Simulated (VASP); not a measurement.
Input of a VASP 6.6.1 run:

File INCAR:

```
SYSTEM = BAs
PREC = Accurate
ENCUT = 520
EDIFF = 1E-8
ISMEAR = 0
SIGMA = 0.02
LREAL = .False.
LASPH = .True.
NELM = 80
ALGO = Fast
ISIF = 2
LWAVE = .False.
LCHARG = .False.
GGA = CA
LEFG = .True.
```

Contents of KPOINTS:

```
regular mesh
0
Gamma
  10 10 10
  0 0 0
```

The input POSCAR:

```
BAs
1.0
    0.1101138900      2.4164211600      2.5149654300
    2.2863706500      0.0913426500      2.5337366700
    2.2675759600      2.4163977200      0.1101373300
B As
1 1
Direct
    0.0160052000      0.9842812400      0.9812107100
    0.7339948000      0.7657187600      0.7687892900
```

Potentials or basis: VASP PAW LDA potentials, release 64 (B, As).

Command:

```sh
$ cat potpaw_LDA.64/B/POTCAR potpaw_LDA.64/As/POTCAR > POTCAR
$ mpirun -np 1 vasp_std > vasp.out
```

Question: Predict the largest force.

Answer: 2.269 eV/Å.

Question: Predict the pressure.

Answer: 4.5 GPa.

Question: Estimate the band gap on the k mesh.

Answer: None (metal or under the smearing width).

Electric field gradients, principal values (V/Å²):
```tsv
atom	Vxx	Vyy	Vzz
1 B	1.078	3.004	-4.082
2 As	20.654	34.253	-54.907
```

Caveat: forces of over 1 eV/Å show positions far from the minimum, so gaps and moduli don't describe the material at rest.

Cost: the VASP run behind this (2 atoms in its input) needed 90 s on one MPI rank of Intel Xeon Platinum 8375C (Ice Lake). The host was shared with other jobs, which can slow a run.
